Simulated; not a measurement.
A run of the program:

The input input.yaml:

```yaml
crystal:
  lattice:
    - [3.11012508, 0.0, 0.0]
    - [0.0, 3.11012508, 0.0]
    - [0.0, 0.0, 3.11012508]
  atoms:
    - { symbol: Pd, position: [0.5, 0.5, 0.5] }
    - { symbol: Mn, position: [0.0, 0.0, 0.0], spin: 4.0 }
hamiltonian:
  xc: revpbe
  pseudopotentials: { kind: paw }
magnetization:
  spin_polarized: true
kpoints:
  mp_grid: { grid: [9, 9, 9] }
  band_path:
    path:
      - [[0.0, 0.0, 0.0], [0.0, 0.5, 0.0], [0.5, 0.5, 0.0], [0.0, 0.0, 0.0], [0.5, 0.5, 0.5], [0.0, 0.5, 0.0]]
      - [[0.5, 0.5, 0.0], [0.5, 0.5, 0.5]]
    npoints: 14
scf:
  occupations: { method: fermi_dirac, width: 0.05 }
  n_extra_bands: 6
output:
  forces: true
  stress: true
  eigenvalues: true
  fatbands: false
```

Potentials or basis: built-in PAW.

Launch:

```bash
$ dft run input.yaml --threads 2 --pin off --max-ram 5632MiB --backend cpu --events-out ev --progress --plain --runs-dir out
```

Hardware: 2 threads of Intel(R) Xeon(R) 6975P-C (Granite Rapids) (shared host).

Task: How long does it take, and how much memory?

Result: Run time: 2.6 s on 2 threads of Intel(R) Xeon(R) 6975P-C (Granite Rapids) (shared host), peak memory 0.38 GiB. Counts: scf iterations 11, plane waves 619, k points 35, bands 23.
